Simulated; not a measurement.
Input for the program (plane-wave DFT, PAW):

```yaml
crystal:
  lattice:
    - [3.8891574289, 0.0, 0.0]
    - [0.0, 3.8891574289, 0.0]
    - [0.0, 0.0, 3.8891574289]
  atoms:
    - { symbol: Fe, position: [0.0, 0.0, 0.0], spin: 3.92 }
    - { symbol: Pt, position: [0.0, 0.5, 0.5], spin: 0.49 }
    - { symbol: Pt, position: [0.5, 0.0, 0.5], spin: 0.49 }
    - { symbol: Pt, position: [0.5, 0.5, 0.0], spin: 0.49 }
basis:
  ecutwfc: 500
kpoints:
  mp_grid: { grid: [12, 12, 12] }
  band_path:
    path:
      - [[0.0, 0.0, 0.0], [0.0, 0.5, 0.0], [0.5, 0.5, 0.0], [0.0, 0.0, 0.0], [0.5, 0.5, 0.5], [0.0, 0.5, 0.0]]
      - [[0.5, 0.5, 0.5], [0.5, 0.5, 0.0]]
    npoints: 14
hamiltonian:
  xc: r2scan
scf:
  occupations: { method: gaussian, width: 0.1 }
  n_extra_bands: 10
output:
  forces: true
  stress: true
  eigenvalues: true
  populations: true
  dos: { projected: true, de: 0.02, nscf_kmesh: { grid: [18, 18, 18] } }
  bader: true
  write_density: true
  write_potential: true
  elf: true
  volumetric_format: npy
magnetization:
  spin_polarized: true
checkpoint:
  read: start.run
  write: ck
  compress: false
  write_wavefunctions: false
  write_every: 100000
```

Launched with
```bash
dft run input.yaml --threads 1 --pin off --max-ram 2560MiB --backend cpu --events-out ev --progress --plain --runs-dir out
```

The calculation used an electronic-structure code, DFT r2SCAN, scalar-relativistic, plane waves, PAW.

From the run's log, abridged (iterations and final results):

```
SCF iter   1: F=—  HF=-42097.424304 eV  |F-HF|=—  |Δ(HF+E_count)|=         —  Δρ=5.63e-7 (↑1.83e-7 ↓5.63e-7) dr2=3.76e-10  dr2_τ=5.47e-12  dr2_m=5.22e-11  M=4.755 μB ∫|m|=5.090 μB  β_m=1.20  ethr=1.91e-8  ⟨swp⟩=3.9  Hψ=49672  notcnv=0
spin=Collinear: Kerker preconditioning applied to the charge; magnetization (m = ρ↑ − ρ↓) channel mixes plain (no charge-response kernel on spin).
SCF iter   2: F=-42097.424304 eV  HF=-42097.424304 eV  |F-HF|=3.78e-10  |Δ(HF+E_count)|=   2.19e-8  Δρ=8.88e-7 (↑1.58e-7 ↓8.88e-7) dr2=4.41e-10  dr2_τ=8.32e-12  dr2_m=1.39e-10  M=4.755 μB ∫|m|=5.090 μB  ethr=1.00e-12  ⟨swp⟩=9.6  Hψ=45064  notcnv=0
SCF 1 converged in 2 iterations: F = -42097.424304 eV  dr2 = 4.41e-10
this state was not tested for a lower state beside it, because the mixer in use, unlike msr1, does not test its closes by its own steps (another_mixer; see scf.mixing.algorithm and scf.lower_state_search)
SCF converged after 2 iterations
Magnetization: 4.7545 μB (37.3773 up, 32.6227 down)
Absolute magnetization: 5.0906 μB (∫|ρ↑−ρ↓|, with the PAW one-centre terms)
Spin contamination: 0.1477 ħ² per cell (⟨S²⟩ above its minimum at these occupations)
Per-site moments (μB) at R_I (Å): [(3.56668365, 1.13439545), (0.44321053, 1.13439545), (0.44321053, 1.13439545), (0.44321053, 1.13439545)]
Free energy (F): -42097.424304 eV
Harris-Foulkes:  -42097.424304 eV  (|F-HF|=3.78e-10)
Internal energy: -42097.410370 eV  (E = F + TS)
E sigma→0 (E₀):  -42097.417337 eV
Entropy (-TS):   -0.013934 eV (-3.484 meV/atom)
Fermi energy:    21.678781 eV
--- Per-component energies (eV) ---
  E_band       = -738.558403
  E_kinetic    = 2256.088008
  E_local      = -6675.939136  (includes V_loc(G=0)·N_el)
  E_nonlocal   = 831.991618
  E_hartree    = 2584.669738
  E_xc         = -863.252218
  E_vxc        = -1180.487235  (∫ρ·V_xc dr)
  E_paw        = -29819.969462  (= ΣΔE_a)
  E_vpaw       = -1216.528936  (= ΣTr[D̂ρ^β])
  E_aug_tail   = 0.000735  (compensation charges beyond the density's cutoff)
  E_vtau       = 76.977488  (kinetic-family band-sum trace: ∫τ·v_τ [+ j·A + Jᵃ·Aᵃ] dr)
  E_ewald      = -10410.015696
  E_core_change = -0.983958  (= ΣΔE_core)
  E_smearing   = -0.013934  (= −TS)
--- Forces (eV/Å), atoms counted from 1 ---
  atom   1  Fe     0.00000000     0.00000000     0.00000000
  atom   2  Pt     0.00000000     0.00000000     0.00000000
  atom   3  Pt     0.00000000     0.00000000     0.00000000
  atom   4  Pt     0.00000000     0.00000000     0.00000000
--- Stress (GPa, compression-positive) ---
        0.010293       0.000000       0.000000
        0.000000       0.010293       0.000000
        0.000000       0.000000       0.010293
  P = ⅓ Tr σ = 0.0103 GPa (0.103 kbar)
--- Band table (eV; the first three rows and the last of 168) ---
  k-point 0 ↑: bands = ["-79.1982", "-79.1555", "-79.1555", "-72.6851", "-37.3492", "-37.3492", "-37.3492", "-33.0403", "-33.0403", "-33.0403", "-32.7954", "-32.7954", "-32.7954", "-32.6680", "-32.6680", "-32.6680", "11.2703", "14.0938", "14.4225", "14.4225", "14.7224", "14.7224", "14.7224", "17.0872", "17.0872", "17.0872", "18.2070", "18.2070", "19.9568", "19.9568", "19.9568", "20.5061", "20.5061", "21.3984", "21.9168", "21.9168", "21.9168", "23.2512", "23.2512", "23.2512", "30.0986", "30.0986", "31.3254", "32.8300", "32.8300"]
  k-point 1 ↑: bands = ["-79.1976", "-79.1561", "-79.1555", "-72.6851", "-37.3491", "-37.3491", "-37.3491", "-33.0368", "-33.0368", "-33.0345", "-32.7964", "-32.7964", "-32.7956", "-32.6749", "-32.6708", "-32.6708", "11.3650", "14.1553", "14.4561", "14.4878", "14.7574", "14.7760", "14.7760", "17.0437", "17.1217", "17.1217", "18.1614", "18.2201", "19.7881", "19.7881", "19.9458", "20.4072", "20.4938", "21.3149", "21.5078", "21.5078", "21.9170", "22.7851", "23.7916", "23.7916", "30.0628", "30.2094", "31.5418", "32.8901", "32.8901"]
  k-point 2 ↑: bands = ["-79.1957", "-79.1580", "-79.1555", "-72.6851", "-37.3490", "-37.3489", "-37.3489", "-33.0269", "-33.0269", "-33.0171", "-32.7994", "-32.7994", "-32.7963", "-32.6948", "-32.6782", "-32.6782", "11.6444", "14.3284", "14.5527", "14.6755", "14.8606", "14.9358", "14.9358", "16.9166", "17.2215", "17.2215", "18.0290", "18.2601", "19.3302", "19.3302", "19.9169", "20.1207", "20.4511", "20.8888", "20.8888", "21.0791", "21.7164", "21.9177", "24.7810", "24.7810", "29.9230", "29.9620", "32.7015", "32.8243", "32.8243"]
  k-point 83 ↓: bands = ["-78.8335", "-78.8335", "-78.8335", "-67.3733", "-32.7538", "-32.6026", "-32.6026", "-32.6026", "-32.2705", "-32.2705", "-32.2412", "-32.2412", "-32.2412", "-32.0479", "-32.0479", "-32.0479", "14.4072", "14.5775", "14.5775", "14.5775", "17.6901", "17.6901", "17.6901", "18.4939", "18.4939", "18.4939", "19.3666", "19.3666", "20.7722", "20.7722", "20.7722", "21.2515", "21.9866", "21.9866", "21.9866", "22.5744", "22.5744", "22.5744", "23.0395", "23.0395", "27.5492", "27.5492", "27.5492", "29.5374", "37.0630"]
--- Löwdin populations: 4 sites ---
  site symbol q [e]    m [muB]
     0     Fe     15.2723     3.4858
     1     Pt     18.0099     0.4657
     2     Pt     18.0099     0.4657
     3     Pt     18.0099     0.4657
  spilling = 0.009973 (of n_electrons = 70.000000)
--- Bader charges: 4 sites ---
  site symbol charge [e]  shift [e]    m [muB]
     0     Fe      1.0491     0.0011     3.5772
     1     Pt     -0.3497     0.0004     0.3924
     2     Pt     -0.3497     0.0004     0.3924
     3     Pt     -0.3497     0.0004     0.3924
  estimated error of the sums over rays = 3.2e-4 e
```

Self-consistency was reached.

Time: 120 s on 1 thread of Intel(R) Xeon(R) 6975P-C (Granite Rapids), on a shared host, peak memory 0.93 GiB.

The run starts from the saved density of an earlier one, so iterations and time are fewer than from atoms.

The state reached may not be the lowest one. Spin-orbit coupling is left out, which matters for the bands of heavy elements. Only parallel moments were tried here.